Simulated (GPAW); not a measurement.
Crystal: Pb.

```
CELL_PARAMETERS angstrom
0.00000 2.47502 2.47502
2.47502 0.00000 2.47502
2.47502 2.47502 0.00000
ATOMIC_POSITIONS crystal
Pb 0.00000 0.00000 0.00000
```

* Program: GPAW 26.7.0
* Task: relaxation of cell and atoms
* Functional: RPBE
* Dispersion: D3(BJ)
* Potentials or basis: the program's PAW data sets (release 1.2.1) made for this functional
* Cutoff: 600 eV
* Basis: pw
* k mesh: 9 × 9 × 9
* Occupations: fermi-dirac, width 0.05 eV
* Spin: no spin polarisation

At the start: pressure -17.0 GPa; volume 30.32 Å³/atom.

Problem. How do energy, volume and symmetry change on relaxing?

Solution. Over 16 steps the energy falls by 536.1 meV/atom and the volume is 22.83 Å³/atom (-24.7 %); space group Fm-3m (No. 225, to 0.05 Å).

Step by step:
| step | energy change (eV) | largest force (eV/Å) | pressure (GPa) | volume (Å³) |
| --- | --- | --- | --- | --- |
| 1 | 0.0000 | 0.0000 | -17.03 | 30.32 |
| 2 | -0.2770 | 0.0000 | -14.38 | 27.53 |
| 3 | -0.5333 | 0.0000 | -2.12 | 23.21 |
| 4 | -0.2666 | 0.0000 | 29.51 | 19.38 |
| 5 | -0.3528 | 0.0000 | 23.15 | 19.91 |
| 6 | -0.4637 | 0.0000 | 13.29 | 20.89 |
| 7 | -0.5302 | 0.0000 | 3.39 | 22.22 |
| 8 | -0.5229 | 0.0000 | -4.41 | 23.70 |
| 9 | -0.5238 | 0.0000 | -4.29 | 23.68 |
| 10 | -0.5252 | 0.0000 | -4.04 | 23.62 |
| 11 | -0.5273 | 0.0000 | -3.67 | 23.54 |
| 12 | -0.5295 | 0.0000 | -3.18 | 23.43 |
| 13 | -0.5318 | 0.0000 | -2.59 | 23.30 |
| 14 | -0.5338 | 0.0000 | -1.90 | 23.16 |
| 15 | -0.5353 | 0.0000 | -1.13 | 23.01 |
| 16 | -0.5361 | 0.0000 | -0.20 | 22.83 |

Final structure:
```cif
data_structure
_symmetry_space_group_name_H-M 'P 1'
_symmetry_Int_Tables_number 1
_cell_length_a 3.1843
_cell_length_b 3.1843
_cell_length_c 3.1843
_cell_angle_alpha 60.000
_cell_angle_beta 60.000
_cell_angle_gamma 60.000
_cell_volume 22.83
loop_
_atom_site_label
_atom_site_type_symbol
_atom_site_fract_x
_atom_site_fract_y
_atom_site_fract_z
_atom_site_occupancy
Pb1 Pb 0.00000 0.00000 0.00000 1
```

The cell as given is a measured one (30.32 Å³/atom); RPBE+D3(BJ) puts the equilibrium volume -24.7 % from it, thermal expansion not counted.

Caveat: the real-space grid changes only in steps as the cell moves; the volume moved by over 15 % at a fixed basis, so the end points are rough; the volume moved by -25 % from the deposited cell, more than functionals usually miss; pairwise dispersion overbinds metals, which lowers pressure and volume.

The RPBE+D3(BJ) cell relaxation behind this took 1.9 min of wall time on one thread of Arm Neoverse V1. The host was shared with other jobs, which can slow a run.
